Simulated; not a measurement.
**KNi2S2: relaxation of cell and atoms with PBEsol**

KNi2S2:

```
Ni K S
1.0
    -1.89550    1.89550    6.41450
     1.89550   -1.89550    6.41450
     1.89550    1.89550   -6.41450
Ni K S
2 1 2
Direct
  0.25000 0.75000 0.50000
  0.75000 0.25000 0.50000
  0.00000 0.00000 0.00000
  0.64000 0.64000 0.00000
  0.36000 0.36000 0.00000
```

```json
{
 "Program": "unnamed code",
 "Task": "relaxation of cell and atoms",
 "Functional": "PBEsol",
 "Potentials or basis": "built-in PAW",
 "Cutoff": "420 eV (not typed: the program's choice for these potentials)",
 "k mesh": "10 × 10 × 10",
 "Occupations": "fermi-dirac, width 0.05 eV",
 "Spin": "collinear spin, ferromagnetic start",
 "Starting moments": "[1.0, 1.0, 0.0, 0.0, 0.0] μB"
}
```

| Item | Value |
| --- | --- |
| Relaxed volume | 17.18 Å³/atom |
| Relaxed cell | a = 6.686 Å, b = 6.686 Å, c = 6.686 Å, α = 147.52°, β = 147.52°, γ = 46.59° |
| Space group after relaxing (to 0.05 Å) | I4/mmm (No. 139) |
| Energy gained by relaxing | 84.9 meV/atom |
| Ionic steps | 8 |
| Pressure after relaxing | 0.0 GPa |
| Net moment | 0.00 μB per cell |
| Absolute moment | 0.00 μB per cell |

Step by step:
| step | energy change (eV) | largest force (eV/Å) | volume (Å³) |
| --- | --- | --- | --- |
| 1 | 0.0000 | 1.5630 | 92.19 |
| 2 | -0.2572 | 0.9109 | 90.16 |
| 3 | -0.3780 | 0.0248 | 85.99 |
| 4 | -0.4051 | 0.1147 | 86.03 |
| 5 | -0.4239 | 0.1139 | 85.51 |
| 6 | -0.4255 | 0.0037 | 85.95 |
| 7 | -0.4255 | 0.0005 | 85.88 |
| 8 | -0.4246 | 0.0003 | 85.88 |

Final structure:
```xyz
5
Lattice="-1.8698 1.8698 6.1413 1.8698 -1.8698 6.1413 1.8698 1.8698 -6.1413" Properties=species:S:1:pos:R:3 pbc="T T T"
Ni    1.8698    0.0000    3.0706
Ni    0.0000    1.8698    3.0706
K     0.0000    0.0000    0.0000
S     0.0000    0.0000    8.0063
S     0.0000    0.0000    4.2763
```

Run time: 2.3 min on 2 threads of Intel(R) Xeon(R) Platinum 8488C (Sapphire Rapids) (shared host), peak memory 0.79 GiB.

Caveat: the plane-wave basis is chosen anew once the cell has moved, so the energies of steps on either side of that aren't comparable; the PAW data sets come from PBE, with cores solved anew for the run's functional, which leaves a small shift of forces and pressure; the starting moments weren't kept.
